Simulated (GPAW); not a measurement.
**Ir: relaxation of cell and atoms with PBEsol**

Crystal: Ir.

```xyz
2
Lattice="2.7514 0.0000 0.0000 -1.3757 2.3828 0.0000 0.0000 0.0000 4.4623" Properties=species:S:1:pos:R:3 pbc="T T T"
Ir    0.0000    1.5885    1.1156
Ir    1.3757    0.7943    3.3467
```

This isn't the form of Ir at room conditions, which is fcc.

- Program: GPAW 26.7.0
- Task: relaxation of cell and atoms
- Functional: PBEsol
- Potentials or basis: PAW data sets generated in the run's folder for this functional
- Cutoff: 600 eV
- Basis: pw
- k mesh: 8 × 8 × 5
- Occupations: fermi-dirac, width 0.05 eV
- Spin: no spin polarisation
- Maxiter: 150
- Optimizer: BFGS
- Fmax: 0.02 eV/Å
- Max steps: 60
- Convergence: density=1e-05 forces=0.0001

* Relaxed volume: 14.11 Å³/atom
* Relaxed cell: a = 2.722 Å, b = 2.722 Å, c = 4.396 Å, α = 90.00°, β = 90.00°, γ = 120.00°
* Space group after relaxing (to 0.05 Å): P6_3/mmc (No. 194)
* Energy gained by relaxing: 21.4 meV/atom
* Ionic steps: 6
* Pressure after relaxing: -0.1 GPa
* Band gap on the k mesh: none (metal or under the smearing width)

The path:
```tsv
step	energy change (eV)	largest force (eV/Å)	pressure (GPa)	volume (Å³)
1	0.0000	0.0000	-12.61	29.25
2	-0.0380	0.0000	-4.35	28.54
3	-0.0426	0.0000	0.29	28.18
4	-0.0427	0.0000	0.03	28.20
5	-0.0427	0.0000	-0.11	28.21
6	-0.0428	0.0000	-0.06	28.21
```

Final structure:
```
Ir
1.0
     2.72209    0.00000    0.00000
    -1.36104    2.35740    0.00000
     0.00000    0.00000    4.39626
Ir
2
Cartesian
  0.0000 1.5716 1.0991
  1.3610 0.7858 3.2972
```

Levels at points of the mesh, in eV from the Fermi level:
| k point | band 13 | band 14 | band 15 | band 16 | band 17 | band 18 |
| --- | --- | --- | --- | --- | --- | --- |
| (0.00, 0.00, 0.00) | -3.19 | -2.41 | -2.41 | -0.82 | 0.30 | 0.30 |
| (0.50, 0.50, 0.00) | -2.97 | 0.73 | 1.05 | 1.16 | 2.99 | 4.44 |

Wall time 56 s on 1 thread of AMD EPYC 7R43 64-Core Processor (Zen 3), with other jobs on the host, peak memory 0.23 GiB.

Caveat: the real-space grid changes only in steps as the cell moves. The run has no spin-orbit coupling, so splittings on Ir are missing.
